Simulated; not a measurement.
Structure: LaAuSb2 (started from an entry of an open crystallographic database), at its r2SCAN minimum. The symmetry is P4/nmm (No. 129, tetragonal); conventional cell a = 4.440 Å, c = 10.754 Å, 26.51 Å³ an atom. Around La lie 8 Sb at 3.27–3.46 Å; around Sb lie 4 Au at 2.86 Å and 4 La at 3.27 Å; around Sb lie 4 Sb at 3.14 Å and 4 La at 3.46 Å; around Au lie 4 Sb at 2.86 Å.

```yaml
crystal:
  lattice:
    - [4.44050, 0.00000, 0.00000]
    - [0.00000, 4.44050, 0.00000]
    - [0.00000, 0.00000, 10.75419]
  atoms:
    - { symbol: La, position: [0.50000, 0.00000, 0.74642] }
    - { symbol: La, position: [0.00000, 0.50000, 0.25358] }
    - { symbol: Sb, position: [0.50000, 0.00000, 0.16780] }
    - { symbol: Sb, position: [0.00000, 0.50000, 0.83220] }
    - { symbol: Sb, position: [0.00000, 0.00000, 0.50000] }
    - { symbol: Sb, position: [0.50000, 0.50000, 0.50000] }
    - { symbol: Au, position: [0.00000, 0.00000, 0.00000] }
    - { symbol: Au, position: [0.50000, 0.50000, 0.00000] }
```

The questions ask for values computed with a plane-wave code on this geometry. The values are computed, non-magnetic, and not measurements.

Q: Is there a gap with PBE, and of what kind?

A: With PBE the bands overlap by 0.91 eV (counted from 1, band 60 peaks at Z and band 61 bottoms out at X): no gap.

Q: What does PBE+SOC give for the gap (6×6×4 mesh)?

A: With PBE+SOC the bands overlap by 0.77 eV (counted from 1, band 120 peaks at Z and band 121 bottoms out at X): no gap.

Q: Estimate the gap with r2SCAN on 6×6×4.

A: With r2SCAN the bands overlap by 0.83 eV (counted from 1, band 60 peaks at Z and band 61 bottoms out at X): no gap.

Q: What do these levels agree on?

A: No level opens a gap, but no hybrid is among them, and semilocal functionals can close a real gap.

Only the levels marked +SOC include spin-orbit coupling.

Overlapping bands make a metal at that level, for which these meshes are coarse; small forces, stresses and energy differences are uncertain.

Cost: 5 timed runs behind this (inputs of 8 atoms) took 32 to 98 s of wall time each (median 39 s), on 2 threads of AMD EPYC 7R13 (Zen 3), plus one NVIDIA H100 GPU for one of the runs. Of these: PBE band structure, 37 s on 2 threads; r2SCAN single point, 39 s on 2 threads; PBE relaxation, 78 s on 2 threads; r2SCAN relaxation, 98 s on 2 threads. Launch command of the longest: `dft run input.yaml --threads 2 --pin off --max-ram 29491MiB --backend cpu --events-out ev --progress --plain --runs-dir out`. Each time covers all that its run computed. The hosts were shared, and the program was a development build.
